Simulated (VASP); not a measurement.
Here is a VASP 6.6.1 calculation.

File run.py:

```python
from ase.calculators.vasp import Vasp
from ase.dft.bandgap import bandgap
from ase.io import read

atoms = read('POSCAR')
calc = Vasp(
    directory='calc',
    xc='lda',
    pp='LDA',
    setups='recommended',
    prec='Accurate',
    encut=520,
    ediff=1e-07,
    ismear=1,
    sigma=0.1,
    lreal=False,
    lasph=True,
    nelm=80,
    algo='Normal',
    isif=2,
    lwave=False,
    lcharg=True,
    lmaxmix=4,
    ldautype=1,
    ldauprint=1,
    ldau_luj={'Pt': {'L': 2, 'U': 1, 'J': 0.5}},
    kpts=[9, 9, 9],
    gamma=True,
)
atoms.calc = calc

print('energy (eV):', atoms.get_potential_energy())
print('free energy (eV):', atoms.get_potential_energy(force_consistent=True))
efermi = calc.get_fermi_level()
print('Fermi level (eV):', efermi)
path = atoms.cell.bandpath(npoints=60, eps=1e-4)
print('path:', path.path)
calc.set(kpts=path.kpts, reciprocal=True, icharg=11, isym=0, lcharg=False)
calc.calculate(atoms)
print('gap on the path (eV):', bandgap(calc, efermi=efermi)[0])
print('direct gap on the path (eV):', bandgap(calc, efermi=efermi, direct=True)[0])
```

POSCAR

```
AlPt
1.0
    3.0339470000     -0.0427950000      0.0135730000
   -0.0427950000      3.0784660000      0.0248690000
    0.0135730000      0.0248690000      3.1645090000
Pt Al
1 1
Direct
    0.5000000000      0.5000000000      0.5000000000
    0.0000000000      0.0000000000      0.0000000000
```

Potentials or basis: VASP PAW LDA potentials, release 64 (Pt, Al).

Command:

```console
$ python run.py
```

(1) What does it give for the band gap along the path?

## Answers

(1) none (metal or under the smearing width).

Caveat: the log is that of the step along the path at fixed density, whose energy, stress, charges and moments have no meaning; spin-orbit coupling is left out, which moves the levels of the heavy elements; U without spin polarisation on a metal has little footing; the U is typed as a test and isn't derived for this compound.

The LDA+U band structure behind this (2 atoms in its input) took 30 s of wall time on one MPI rank of Intel Xeon 6975P-C (Granite Rapids). The host was shared with other jobs, which can slow a run.
